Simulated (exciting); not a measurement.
# MoP (P-6m2) in exciting: equation of state

How stiff is MoP in PBE, and what volume does it want? The cell is scaled to several volumes.

Program: exciting sodium. These are calculated values, not measurements. Logs are shortened: lines on timing, memory, paths and dates and some standing lists are left out, and cuts for length are marked.

## 1. The crystal as given

It takes space group P-6m2 (No. 187, hexagonal). Conventional cell: a = 3.223 Å, b = 3.223 Å, c = 3.191 Å, α = 90.00°, β = 90.00°, γ = 120.00°. Mo (site symmetry -6m2) is surrounded by 6 P at 2.45 Å. P (site symmetry -6m2) has 6 Mo at 2.45 Å as nearest neighbours.

## 2. Equation of state, PBE, 13.49 Å³/atom (volume scaled by 0.94)

File input.xml:

```xml
<input>
  <title>MoP</title>
  <structure speciespath="./" tshift="false">
    <crystal scale="1">
      <basevect>5.966254712693 0.000000000000 0.000000000000</basevect>
      <basevect>-2.983127356347 5.166928146687 0.000000000000</basevect>
      <basevect>0.000000000000 0.000000000000 5.907017929903</basevect>
    </crystal>
    <species speciesfile="Mo.xml" rmt="2.3">
      <atom coord="0.000000000000 0.000000000000 0.000000000000"/>
    </species>
    <species speciesfile="P.xml" rmt="2">
      <atom coord="0.333333333300 0.666666666700 0.500000000000"/>
    </species>
  </structure>
  <groundstate do="fromscratch" ngridk="10 10 8" rgkmax="7.8" gmaxvr="14" lmaxapw="10" lmaxmat="10" lmaxvr="8" xctype="GGA_PBE" stype="Fermi Dirac" swidth="0.00183747" nempty="14" ValenceRelativity="iora*" epsengy="1e-05" epspot="1e-05" maxscl="60" outputlevel="normal"/>
</input>
```

Potentials or basis: all-electron LAPW+lo, shipped species files, valence relativity iora*.

Launch:

```bash
> OMP_NUM_THREADS=1 exciting_smp
```

INFO.OUT:

```text
================================================================================
EXCITING SODIUM started
[... 10 lines left out ...]

 Lattice vectors (cartesian) :
      5.9662547127      0.0000000000      0.0000000000
     -2.9831273563      5.1669281467      0.0000000000
      0.0000000000      0.0000000000      5.9070179299

 Reciprocal lattice vectors (cartesian) :
      1.0531205270      0.6080194197     -0.0000000000
      0.0000000000      1.2160388395      0.0000000000
      0.0000000000     -0.0000000000      1.0636814348

 Unit cell volume                           :     182.0968786861
 Brillouin zone volume                      :       1.3621881673

 Species :    1 (Mo)
     parameters loaded from                 :    Mo.xml
     name                                   :    molybdenum
     nuclear charge                         :     -42.00000000
     electronic charge                      :      42.00000000
     atomic mass                            :  174887.92120000
     muffin-tin radius                      :       2.30000000
     # of radial points in muffin-tin       :     400

     atomic positions (lattice) :
       1 :   0.00000000  0.00000000  0.00000000

 Species :    2 (P)
     parameters loaded from                 :    P.xml
     name                                   :    phosphorus
     nuclear charge                         :     -15.00000000
     electronic charge                      :      15.00000000
     atomic mass                            :   56461.71408000
     muffin-tin radius                      :       2.00000000
     # of radial points in muffin-tin       :     300

     atomic positions (lattice) :
       1 :   0.33333333  0.66666667  0.50000000

 Total number of atoms per unit cell        :       2

 Spin treatment                             :    spin-unpolarised

 Number of Bravais lattice symmetries       :      24
 Number of crystal symmetries               :      12

 k-point grid                               :      10   10    8
 Total number of k-points                   :     110
 k-point set is reduced with crystal symmetries

 R^MT_min * |G+k|_max (rgkmax)              :       7.80000000
 Species with R^MT_min                      :       2 (P)
 Maximum |G+k| for APW functions            :       3.90000000
 Maximum |G| for potential and density      :      14.00000000

 G-vector grid sizes                        :      27    27    27
 Total number of G-vectors                  :    8445

 Maximum angular momentum used for
     APW functions                          :      10
     computing H and O matrix elements      :      10
     potential and density                  :       8
     inner part of muffin-tin               :       2

 Total nuclear charge                       :     -57.00000000
 Total electronic charge                    :      57.00000000
 Total core charge                          :      38.00000000
 Total valence charge                       :      19.00000000

 Number of empty states                     :      14
 Total number of valence states             :      24

 Maximum Hamiltonian size                   :     216
 Maximum number of plane-waves              :     199
 Total number of local-orbitals             :      17

 Exchange-correlation type                  :      20
[... 23 lines left out ...]
+ SCF iteration number :    1                                                  +
++++++++++++++++++++++++++++++++++++++++++++++++++++++++++++++++++++++++++++++++
 Total energy                               :     -4381.59276943
 _______________________________________________________________
 Fermi energy                               :         0.53091963
 Kinetic energy                             :      4549.18450221
 Coulomb energy                             :     -8783.70455011
 Exchange energy                            :      -144.23965133
 Correlation energy                         :        -2.83307021

 DOS at Fermi energy (states/Ha/cell)       :        13.87702438

 Electron charges :
     core                                   :        38.00000000
     core leakage                           :         0.00103445
     valence                                :        19.00000000
     interstitial                           :         4.38226589
     charge in muffin-tin spheres :
                  atom     1    Mo          :        39.32150831
                  atom     2     P          :        13.29622581
     total charge in muffin-tins            :        52.61773411
     total charge                           :        57.00000000

++++++++++++++++++++++++++++++++++++++++++++++++++++++++++++++++++++++++++++++++
+ SCF iteration number :    2                                                  +
++++++++++++++++++++++++++++++++++++++++++++++++++++++++++++++++++++++++++++++++
 Total energy                               :     -4390.11105824
 _______________________________________________________________
 Fermi energy                               :         0.50787374
 Kinetic energy                             :      4543.52096062
 Coulomb energy                             :     -8786.37828234
 Exchange energy                            :      -144.41794313
 Correlation energy                         :        -2.83579339

 DOS at Fermi energy (states/Ha/cell)       :        10.55529906

 Electron charges :
     core                                   :        38.00000000
     core leakage                           :         0.00105482
     valence                                :        19.00000000
     interstitial                           :         4.25538767
     charge in muffin-tin spheres :
                  atom     1    Mo          :        39.72032325
                  atom     2     P          :        13.02428908
     total charge in muffin-tins            :        52.74461233
     total charge                           :        57.00000000

 RMS change in effective potential (target) :  0.616841E-01  ( 0.100000E-04)
 Absolute change in total energy   (target) :   8.51829      ( 0.100000E-04)
 Charge distance                   (target) :  0.141814E-01  ( 0.100000E-04)

++++++++++++++++++++++++++++++++++++++++++++++++++++++++++++++++++++++++++++++++
+ SCF iteration number :    3                                                  +
++++++++++++++++++++++++++++++++++++++++++++++++++++++++++++++++++++++++++++++++
 Total energy                               :     -4391.80827521
 _______________________________________________________________
 Fermi energy                               :         0.50261540
 Kinetic energy                             :      4542.26869488
 Coulomb energy                             :     -8786.78423101
 Exchange energy                            :      -144.45655292
 Correlation energy                         :        -2.83618616

 DOS at Fermi energy (states/Ha/cell)       :        11.39879630

 Electron charges :
     core                                   :        38.00000000
     core leakage                           :         0.00105144
     valence                                :        19.00000000
     interstitial                           :         4.22276647
     charge in muffin-tin spheres :
                  atom     1    Mo          :        39.80363589
                  atom     2     P          :        12.97359764
     total charge in muffin-tins            :        52.77723353
     total charge                           :        57.00000000
[... 240 lines left out ...]
 DOS at Fermi energy (states/Ha/cell)       :        11.41924347

 Electron charges :
     core                                   :        38.00000000
     core leakage                           :         0.00103402
     valence                                :        19.00000000
     interstitial                           :         4.21167465
     charge in muffin-tin spheres :
                  atom     1    Mo          :        39.81056675
                  atom     2     P          :        12.97775861
     total charge in muffin-tins            :        52.78832535
     total charge                           :        57.00000000

 RMS change in effective potential (target) :  0.217207E-07  ( 0.100000E-04)
 Absolute change in total energy   (target) :  0.156294E-05  ( 0.100000E-04)
 Charge distance                   (target) :  0.593580E-08  ( 0.100000E-04)

++++++++++++++++++++++++++++++++++++++++++++++++++++++++++++++++++++++++++++++++
+ SCF iteration number :   13                                                  +
++++++++++++++++++++++++++++++++++++++++++++++++++++++++++++++++++++++++++++++++
 Total energy                               :     -4391.73578067
 _______________________________________________________________
 Fermi energy                               :         0.50161128
 Kinetic energy                             :      4542.02006523
 Coulomb energy                             :     -8786.46187484
 Exchange energy                            :      -144.45800369
 Correlation energy                         :        -2.83596737

 DOS at Fermi energy (states/Ha/cell)       :        11.41924644

 Electron charges :
     core                                   :        38.00000000
     core leakage                           :         0.00103402
     valence                                :        19.00000000
     interstitial                           :         4.21167462
     charge in muffin-tin spheres :
                  atom     1    Mo          :        39.81056683
                  atom     2     P          :        12.97775855
     total charge in muffin-tins            :        52.78832538
     total charge                           :        57.00000000

 RMS change in effective potential (target) :  0.385087E-08  ( 0.100000E-04)
 Absolute change in total energy   (target) :  0.180866E-05  ( 0.100000E-04)
 Charge distance                   (target) :  0.340536E-08  ( 0.100000E-04)

++++++++++++++++++++++++++++++++++++++++++++++++++++++++++++++++++++++++++++++++
| Convergency criteria checked for the last 2 iterations                       +
| Convergence targets achieved. Performing final SCF iteration                 +
++++++++++++++++++++++++++++++++++++++++++++++++++++++++++++++++++++++++++++++++
 Total energy                               :     -4391.73578224
 _______________________________________________________________
 Fermi energy                               :         0.50161127
 Kinetic energy                             :      4542.02006486
 Coulomb energy                             :     -8786.46187597
 Exchange energy                            :      -144.45800375
 Correlation energy                         :        -2.83596737

 DOS at Fermi energy (states/Ha/cell)       :        11.41924711

 Electron charges :
     core                                   :        38.00000000
     core leakage                           :         0.00103402
     valence                                :        19.00000000
     interstitial                           :         4.21167463
     charge in muffin-tin spheres :
                  atom     1    Mo          :        39.81056683
                  atom     2     P          :        12.97775854
     total charge in muffin-tins            :        52.78832537
     total charge                           :        57.00000000

++++++++++++++++++++++++++++++++++++++++++++++++++++++++++++++++++++++++++++++++
[... 9 lines left out ...]
| EXCITING SODIUM stopped                                                      =
================================================================================
```

Wall time 94 s (1 thread of Arm Neoverse V1, shared host); peak memory 0.13 GiB.

What came out:

```yaml
Free_energy: -119505.2223 eV
Band_gap_on_the_k_mesh: none (metal or under the smearing width)
All_electrons_inside_the_program's_atomic_spheres: Mo 39.81; P 12.98 (radii Mo 2.3, P 2.0 bohr)
```

Caveat: the log's total energy holds no entropy term; the free energy is that total less TS from the occupations.

## 3. Equation of state, PBE, 13.78 Å³/atom (volume scaled by 0.96)

input.xml: that of step 2 with these lines changed.

```diff
@@ -4,5 +4,5 @@
     <crystal scale="1">
-      <basevect>5.966254712693 0.000000000000 0.000000000000</basevect>
-      <basevect>-2.983127356347 5.166928146687 0.000000000000</basevect>
-      <basevect>0.000000000000 0.000000000000 5.907017929903</basevect>
+      <basevect>6.008271975232 0.000000000000 0.000000000000</basevect>
+      <basevect>-3.004135987616 5.203316163410 0.000000000000</basevect>
+      <basevect>0.000000000000 0.000000000000 5.948618018392</basevect>
     </crystal>
```

Potentials or basis: all-electron LAPW+lo, shipped species files, valence relativity iora*.

Launch:

```bash
> OMP_NUM_THREADS=1 exciting_smp
```

It took 85 s on 1 thread of Arm Neoverse V1, shared host; peak memory 0.13 GiB.

It converged, with:

- Free energy: -119505.2806 eV
- Band gap on the k mesh: none (metal or under the smearing width)
- All electrons inside the program's atomic spheres: Mo 39.77; P 12.95 (radii Mo 2.3, P 2.0 bohr)

Caveat: the log's total energy holds no entropy term; the free energy is that total less TS from the occupations.

## 4. Equation of state, PBE, 14.07 Å³/atom (volume scaled by 0.98)

input.xml: that of step 3 with these lines changed.

```diff
@@ -4,5 +4,5 @@
     <crystal scale="1">
-      <basevect>6.008271975232 0.000000000000 0.000000000000</basevect>
-      <basevect>-3.004135987616 5.203316163410 0.000000000000</basevect>
-      <basevect>0.000000000000 0.000000000000 5.948618018392</basevect>
+      <basevect>6.049709643084 0.000000000000 0.000000000000</basevect>
+      <basevect>-3.024854821636 5.239202236561 0.000000000000</basevect>
+      <basevect>0.000000000000 0.000000000000 5.989644266599</basevect>
     </crystal>
```

Launch:

```bash
> OMP_NUM_THREADS=1 exciting_smp
```

It took 1.7 min on 1 thread of Arm Neoverse V1, shared host; peak memory 0.12 GiB.

It converged, with:

```yaml
Free_energy: -119505.3180 eV
Band_gap_on_the_k_mesh: none (metal or under the smearing width)
All_electrons_inside_the_program's_atomic_spheres: Mo 39.73; P 12.93 (radii Mo 2.3, P 2.0 bohr)
```

Caveat: the log's total energy holds no entropy term; the free energy is that total less TS from the occupations.

[end of part 1 of 2]
